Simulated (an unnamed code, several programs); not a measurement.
MgO₂ (R-3m) from a database structure, relaxed with r2SCAN in the unnamed code (plane waves, PAW): it is trigonal, R-3m (No. 166); conventional cell a = 3.157 Å, c = 10.386 Å, 9.96 Å³ an atom. Mg has 6 O at 2.08 Å; O has 1 O at 1.47 Å and 3 Mg at 2.08 Å. The cell was then scaled with its shape and fractional coordinates held, which makes it stiffer than a relaxed compression. Spin-unpolarised throughout; all numbers are computed.

```
V (Å³/atom)  E (meV/atom)
      9.362         18.22
      9.661          4.31
      9.960          0.00
     10.558         14.81
```

Q: Pass a cubic E = c₀ + c₁u + c₂u² + c₃u³, with u = V − 9.885 Å³, through these points.

A: c₀ = 0.25, c₁ = -6.926, c₂ = 48.066, c₃ = -8.3705 (meV and Å³).

Q: Where is the minimum, and what bulk modulus follows?

A: dE/du = 0 at u = +0.073, so V₀ = 9.96 Å³. B = V₀ d²E/dV² = 9.96 × (2c₂ + 6c₃u) = 9.96 × 92.442 = 921 meV/Å³, and 1 meV/Å³ is 0.16022 GPa: 147 GPa. A third-order Birch-Murnaghan fit to all five points gives 9.96 Å³ and 146 GPa.

Q: Predict the energy and the pressure at the withheld volume, 10.259 Å³.

A: With u = +0.374: E ≈ 3.95 meV and P = −dE/dV ≈ -4.09 GPa. The run gives 3.89 meV and, from its stress, -4.07 GPa.

Run times: 5 of the runs behind this (r2SCAN single point; inputs of 3 atoms) needed 2.6 to 3.5 s of wall time each (median 2.9 s), on 2 threads of Arm Neoverse V1. Launch command: `dft run input.yaml --threads 2 --pin off --max-ram 2764MiB --backend cpu --events-out ev --progress --plain --runs-dir out`. The hosts were shared with other jobs. The unnamed code was a development build.
